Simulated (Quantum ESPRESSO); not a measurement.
## InGaP2 under changes of volume

One of the cells (23.615 Å³/atom); the others are scaled copies at fixed shape and fractional positions:

```xyz
4
Lattice="2.0274 1.1705 6.6343 -2.0274 1.1705 6.6343 0.0000 -2.3410 6.6343" Properties=species:S:1:pos:R:3 pbc="T T T"
In    0.0000    0.0000    9.9466
Ga    0.0000    0.0000   19.8987
P     0.0000    0.0000    7.3650
P     0.0000    0.0000   17.5231
```

The cell comes from a database or a generator and needn't be the stable form of this composition.

| Quantity | Value |
| --- | --- |
| Program | Quantum ESPRESSO 7.5 |
| Functional | PBEsol |
| Potentials or basis | GBRV 1.5 PBEsol |
| Cutoff | 762 eV |
| Density cutoff | 6095 eV |
| k mesh | 8 × 8 × 8 |
| Occupations | fermi-dirac, width 0.05 eV |
| Spin | no spin polarisation |

| volume (Å³/atom) | energy over the lowest point (meV/atom) | pressure (GPa) | gap on the mesh (eV) |
| --- | --- | --- | --- |
| 22.198 | 2.87 | 1.7 | 0.80 |
| 22.671 | 0.00 | 0.1 | 0.69 |
| 23.143 | 1.74 | -1.4 | 0.58 |
| 23.615 | ? | ? | ? |
| 24.088 | 17.12 | -3.9 | 0.37 |
| 24.560 | 29.89 | -4.9 | 0.26 |
| 25.032 | 45.54 | -5.8 | 0.17 |

Q: What does the run at 23.615 Å³/atom give?

A: Energy over the lowest point 7.60 meV/atom; pressure -2.7 GPa; gap on the mesh 0.47 eV.

Worked out: A Birch-Murnaghan fit of order 3 (a polynomial in V^(-2/3)) to the other rows has its minimum at 22.72 Å³/atom with B0 = V·E''(V) = 74 GPa and B' = 4.6 at fixed shape and positions, which overstates the stiffness. It gives 7.59 meV/atom at 23.615 Å³/atom, against the run's 7.60, and -dE/dV = -2.6 GPa, against -2.7. A straight line through the other rows of the gap, of slope -5.28 eV per unit of ln V (its deformation potential), gives 0.47 eV, against the run's 0.47.

Energies are extrapolated to zero smearing.

Caveats: spin-orbit coupling is left out, which moves the levels of the heavy elements.

A mesh can miss the band edges.

Time and hardware: 7 timed runs behind this (PBEsol single point; inputs of 4 atoms) took 5.4 to 9.5 min of wall time each (median 5.7 min), on 2 MPI ranks of Arm Neoverse V1. Launch command: `OMP_NUM_THREADS=1 mpirun -n 2 pw.x -nk 2 -in pw.in > pw.out`. The hosts were shared, so the times are rough.
